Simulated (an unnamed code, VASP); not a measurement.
Li2S in VASP and in the unnamed code

```
CELL_PARAMETERS angstrom
0.00000 2.84982 2.84982
2.84982 0.00000 2.84982
2.84982 2.84982 0.00000
ATOMIC_POSITIONS crystal
Li 0.25000 0.25000 0.25000
Li 0.75000 0.75000 0.75000
S 0.00000 0.00000 0.00000
```

Alike in both runs: functional r2SCAN; k mesh 8 × 8 × 8; no spin polarisation.

The unnamed code relaxed the structure, and its values are those at the end. VASP's run is a single point on that final structure, the one shown.

```csv
,VASP,unnamed code
version,VASP 6.6.1,unnamed code
potentials or method,"VASP PAW PBE potentials, release 64 (Li_sv, S)",PAW plane waves
plane-wave cutoff (eV),520,500
occupations,"fermi-dirac, width 0.1 eV",fermi-dirac
valence electrons in the cell,12,12
```

VASP gave:

```
gap on the k mesh at the Fermi level (eV) : 3.86
```

Question: What did the unnamed code give for the same quantities?

Answer: gap on the k mesh at the Fermi level (eV): 3.88.

The unnamed code warned: «stress_scf_threshold_loose».

Caveats: the PAW data sets were made with another functional, which shifts forces and pressure a little (VASP). r2SCAN opens gaps a little over a GGA but as a rule still falls short of measured ones. A k mesh can miss the band edges.
